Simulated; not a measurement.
**BPO4: the band gap up the ladder of functionals**

One table from this session's results is given with a row withheld; the runs are named, their logs left out.

Program: an electronic-structure code. PAW datasets, plane waves. (Simulation; spin polarisation is off.)

## The cell

The cell was relaxed beforehand with r2SCAN.

It is tetragonal, I-4 (No. 82); conventional cell a = 4.352 Å, c = 6.658 Å, 10.51 Å³ an atom. Around B lie 4 O at 1.46 Å; around P lie 4 O at 1.53 Å; around O lie 1 B at 1.46 Å and 1 P at 1.53 Å.

The structure in full:

```cif
data_structure
_symmetry_space_group_name_H-M 'I-4'
_symmetry_Int_Tables_number 82
_cell_length_a 4.3517
_cell_length_b 4.3517
_cell_length_c 6.6579
_cell_angle_alpha 90.000
_cell_angle_beta 90.000
_cell_angle_gamma 90.000
_cell_volume 126.08
loop_
_atom_site_label
_atom_site_type_symbol
_atom_site_symmetry_multiplicity
_atom_site_Wyckoff_symbol
_atom_site_fract_x
_atom_site_fract_y
_atom_site_fract_z
_atom_site_occupancy
B1 B 2 c 0.00000 0.50000 0.25000 1
P1 P 2 a 0.00000 0.00000 0.00000 1
O1 O 8 g 0.13877 0.25865 0.12687 1
```

Set-up of the first run:

Contents of input.yaml:

```yaml
crystal:
  lattice:
    - [-2.1758641802, 2.1758641802, 3.3289322289]
    - [2.1758641802, -2.1758641802, 3.3289322289]
    - [2.1758641802, 2.1758641802, -3.3289322289]
  atoms:
    - { symbol: B, position: [0.75, 0.25, 0.5] }
    - { symbol: P, position: [0.0, 0.0, 0.0] }
    - { symbol: O, position: [0.3855198219, 0.2656332405, 0.3974181932] }
    - { symbol: O, position: [0.7343667595, 0.1317849527, 0.1198865814] }
    - { symbol: O, position: [0.8682150473, 0.9881016286, 0.6025818068] }
    - { symbol: O, position: [0.0118983714, 0.6144801781, 0.8801134186] }
kpoints:
  mp_grid: { grid: [8, 8, 8] }
  band_path:
    path:
      - [[0.0, 0.0, 0.0], [9.325124238474e-18, -9.325124238474e-18, 0.5], [0.25, 0.25, 0.25], [-1.506327142665e-17, 0.5, 1.506327142665e-17], [0.0, 0.0, 0.0], [0.5, 0.5, -0.5], [0.3568055120751, 0.6431944879249, -0.3568055120751]]
      - [[-0.3568055120751, 0.3568055120751, 0.3568055120751], [0.0, 0.0, 0.0]]
      - [[9.325124238474e-18, -9.325124238474e-18, 0.5], [-0.2136110241502, 0.2136110241502, 0.5]]
      - [[0.5, 0.5, -0.2136110241502], [0.5, 0.5, -0.5]]
    npoints: 10
hamiltonian:
  xc: pbe
scf:
  occupations: { method: fermi_dirac, width: 0.02 }
  n_extra_bands: 5
output:
  forces: true
  stress: true
  eigenvalues: true
```

Launch:

```sh
dft run input.yaml --threads 4 --pin off --max-ram 7372MiB --backend cpu --events-out ev --progress --plain --runs-dir out
```

Steps of the session up to this table: Band structure with PBE; Single point with r2SCAN; HSE06 at the same geometry; Single point with PBE0; Single point with LDA; DDH-PBE0 at the same geometry; r2SCANh at the same geometry.

One of the session's tables, all rows but one given; the rest of the session is left out.

| level | gap (eV) |
| --- | --- |
| PBE | 7.56 |
| r2SCAN | 8.26 |
| HSE06 | 9.52 |
| PBE0 | ? |
| LDA | 7.33 |
| DDH-PBE0 | 11.74 |
| r2SCANh | 9.23 |

Estimate the missing values for PBE0.

**Answer.** gap (eV): 10.29. In the column «gap (eV)» it lies between HSE06 (9.52) and DDH-PBE0 (11.74).

Meshes: PBE 8×8×8, r2SCAN 8×8×8, HSE06 6×6×6, PBE0 6×6×6, LDA 8×8×8, DDH-PBE0 6×6×6, r2SCANh 6×6×6

In words: LDA gives the least gap, 7.33 eV, and DDH-PBE0 the largest, 11.74 eV. PBE reaches 79 % of the HSE06 value, and r2SCAN 87 %. PBE0 lies 0.77 eV above HSE06, which differs from it by screening the long-range exchange.

Caveats from the session: Warnings in the runs' records: stress scf threshold loose, stress exchange threshold loose.

Cost: 7 timed runs behind this (inputs of 6 atoms) took 3.8 s to 2.5 min of wall time each (median 1.7 min), on 4 threads of Intel Xeon Platinum 8259CL (Skylake/Cascade Lake). For example: LDA single point, 3.8 s; PBE band structure, 6 s; r2SCAN single point, 10 s; PBE0 single point, 1.7 min; HSE06 single point, 1.8 min; r2SCANh single point, 2.5 min. Each time covers all that its run computed. The hosts were shared, and the program was a development build.
